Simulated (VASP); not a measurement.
A run of VASP 6.6.1 is set up as follows.

INCAR

```
ALGO = Fast
EDIFF = 1E-6
EDIFFG = -0.04
ENCUT = 600
GGA = PE
IBRION = 2
ISIF = 3
ISMEAR = 0
LASPH = True
LCHARG = False
LREAL = False
LWAVE = False
NELM = 100
NSW = 60
PREC = Accurate
SIGMA = 0.1
```

File KPOINTS:

```
k-points
0
Gamma
  6 6 6
```

The input POSCAR:

```
Ni3Ge
1.0
    3.5303340000      0.0000000000      0.0000000000
    0.0000000000      3.5303340000      0.0000000000
    0.0000000000      0.0000000000      3.5303340000
Ni Ge
3 1
Direct
    0.5000000000      0.0000000000      0.5000000000
    0.0000000000      0.5000000000      0.5000000000
    0.5000000000      0.5000000000      0.0000000000
    0.0000000000      0.0000000000      0.0000000000
```

Potentials or basis: VASP PAW PBE potentials, release 64 (Ni, Ge_d).

Run with:

```sh
$ cat potpaw_PBE.64/Ni/POTCAR potpaw_PBE.64/Ge_d/POTCAR > POTCAR
$ mpirun -np 1 vasp_std > vasp.out
```

(1) Estimate the band gap on the k mesh.

(2) What does it give for the relaxed cell?

## Answers

(1) none (metal or under the smearing width).

(2) a = 3.580 Å, b = 3.580 Å, c = 3.580 Å, α = 90.00°, β = 90.00°, γ = 90.00°.

The PBE cell relaxation behind this (4 atoms in its input) took 50 s (wall time) on one MPI rank of AMD EPYC 9R14 (Zen 4). The host was shared with other jobs.
